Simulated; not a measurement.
TiSi:

```
Ti Si
1.0
     3.79895    0.00000    0.00000
     0.00000    1.80670    2.13948
     0.00000   -1.80670    2.13948
Ti Si
1 1
Direct
  0.00000 0.04484 0.04484
  0.50000 0.55666 0.55666
```

The cell comes from a database or a generator and needn't be the stable form of this composition.

```yaml
Program: an electronic-structure code
Task: relaxation of cell and atoms
Functional: PBEsol
Potentials_or_basis: built-in PAW
Cutoff: "420 eV (not typed: the program's choice for these potentials)"
k_mesh: 7 × 10 × 10
Occupations: fermi-dirac, width 0.05 eV
Spin: no spin polarisation
```

At the start: volume 14.68 Å³/atom.

Task: Where does the relaxation end?

Result: It ends after 6 steps and the volume is 14.13 Å³/atom (-3.8 %); space group Cmmm (No. 65, to 0.05 Å).

Step by step:
```tsv
step	energy change (eV)	largest force (eV/Å)	volume (Å³)
1	0.0000	0.0418	29.37
2	-0.0172	0.0394	28.12
3	-0.0187	0.0293	28.27
4	-0.0192	0.0056	28.28
5	-0.0194	0.0006	28.26
6	-0.0193	0.0006	28.26
```

Final structure:
```xyz
2
Lattice="3.8020 0.0000 0.0000 0.0000 1.7948 2.0709 0.0000 -1.7948 2.0709" Properties=species:S:1:pos:R:3 pbc="T T T"
Ti    0.0000    0.0000    0.2100
Si    1.9010    0.0000    2.2814
```

Caveat: the plane-wave basis is chosen anew once the cell has moved, so the energies of steps on either side of that aren't comparable; the PAW data sets come from PBE, with cores solved anew for the run's functional, which leaves a small shift of forces and pressure.

Cost: the PBEsol cell relaxation behind this (2 atoms in its input) needed 7.8 s of wall time on 2 threads of Intel Xeon 6975P-C (Granite Rapids), with a peak memory of 0.41 GiB. Command: `dft run input.yaml --threads 2 --pin off --max-ram 5632MiB --backend cpu --events-out ev --progress --plain --runs-dir out`. The host was shared, and the program was a development build.
